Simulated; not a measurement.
Debugging a calculation of Hf₂Si

The input below was meant for crystalline Hf₂Si, with PBE, plane waves and PAW.

```yaml
crystal:
  lattice:
    - [-3.275352224, 3.275352224, 2.582823393]
    - [3.275352224, -3.275352224, 2.582823393]
    - [3.275352224, 3.275352224, -2.582823393]
  atoms:
    - { symbol: Hf, position: [0.84351362, 0.65648638, 0.5] }
    - { symbol: Hf, position: [0.34351362, 0.84351362, 0.18702724] }
    - { symbol: Hf, position: [0.15648638, 0.34351362, 0.5] }
    - { symbol: Hf, position: [0.25, 0.25, 0.0] }
    - { symbol: Si, position: [0.75, 0.75, 0.0] }
    - { symbol: Si, position: [0.65648638, 0.15648638, 0.81297276] }
basis:
  ecutwfc: 420
kpoints:
  mp_grid: { grid: [10, 10, 10] }
hamiltonian:
  xc: pbe
scf:
  occupations: { method: gaussian, width: 0.1 }
  max_iter: 86
output:
  forces: true
  stress: true
  eigenvalues: true
```

Command:

```bash
dft run input.yaml --threads 1 --pin off --max-ram 2560MiB --backend cpu --events-out ev --progress --plain --runs-dir out
```

Output, shortened (HF is the Harris–Foulkes energy, dr2 the density residual in eV):

```text
Pseudopotential: Hf, paw, valence charge 26, recommended cutoff 420 eV (normal)
Pseudopotential: Si, paw, valence charge 4, recommended cutoff 420 eV (normal)
Crystal: 6 atoms, lattice volume = 110.833 Å³
Basis set: ecut = 420 eV, 2153 PW (Γ), exchange–correlation on 72×72×72 points (8 copies of the dense FFT grid, shifted against one another)
Bands: 68, of which v1, the nominal top of the filled ones, is band 56 counted from 1 (55 counted from 0)
Symmetry: 2 space group operations
Space group: C2 (ITA 5), of the structure as read, at distance tolerance 4.8e-5 Å
k-points: 282 of 1000 (time reversal used)
Initial density: superposition of atomic densities, corrected by the library's trained network
SCF iter   1: HF=-64157.060135 eV  Δρ=4.84e-3  dr2=2.65e-2
SCF iter   2: HF=-64157.057458 eV  Δρ=3.02e-3  dr2=1.07e-2
SCF iter   3: HF=-64157.056553 eV  Δρ=6.52e-4  dr2=4.96e-4
SCF iter   4: HF=-64157.056086 eV  Δρ=3.68e-4  dr2=1.70e-4
   ...
SCF iter   7: HF=-64157.056041 eV  Δρ=2.21e-5  dr2=5.25e-7
SCF iter   8: HF=-64157.056041 eV  Δρ=8.83e-6  dr2=9.32e-8
SCF iter   9: F=-64157.056041 eV  HF=-64157.056041 eV  Δρ=3.12e-6  dr2=1.41e-8
SCF 1 converged in 9 iterations: F = -64157.056041 eV  dr2 = 1.41e-8
SCF converged after 9 iterations
Free energy (F): -64157.056041 eV
E sigma→0 (E₀):  -64157.044293 eV
Entropy (-TS):   -0.023496 eV (-3.916 meV/atom)
Fermi energy:    18.754584 eV
--- Forces (eV/Å), atoms counted from 1 ---
  atom   1  Hf    -0.24361168     0.21848963    -0.17050989
  atom   2  Hf     0.53679907     0.53679907     0.00000000
  atom   3  Hf     0.21848963    -0.24361168     0.17050989
  atom   4  Hf    -0.78763401    -0.78763401     0.00000000
  atom   5  Si     0.06414721     0.06414721     0.00000000
  atom   6  Si     0.21180466     0.21180466     0.00000000
--- Stress (GPa, compression-positive) ---
        7.926626      -2.189643       2.531512
       -2.189643       7.926626      -2.531512
        2.531512      -2.531512      10.825987
  P = ⅓ Tr σ = 8.8931 GPa (88.931 kbar)
```

Question: Which fault does the input hold?
A. No spin polarisation on a magnet
B. A cutoff far under the potentials' need
C. Two atoms' positions swapped
D. An SCF threshold too tight for the iterations allowed
E. Cartesian positions typed as fractional ones

Answer: C. Two unlike atoms sit on each other's sites. The cure is the atoms on their own sites.

Mended input, as a difference (which also takes the iteration limit of the reference run):

```diff
 crystal:
   atoms:
-    - { symbol: Hf, position: [0.25, 0.25, 0.0] }
+    - { symbol: Hf, position: [0.65648638, 0.15648638, 0.81297276] }
-    - { symbol: Si, position: [0.65648638, 0.15648638, 0.81297276] }
+    - { symbol: Si, position: [0.25, 0.25, 0.0] }
 scf:
-  max_iter: 86
```

The mended run converges, with a pressure of 2.21 GPa, a largest force of 0.056 eV/Å, no gap. The faulty run's energy lay 741 meV per atom higher.

The mended run took 36 s on 1 thread of Intel(R) Xeon(R) Platinum 8488C (Sapphire Rapids) (shared host), peak memory 0.8 GiB.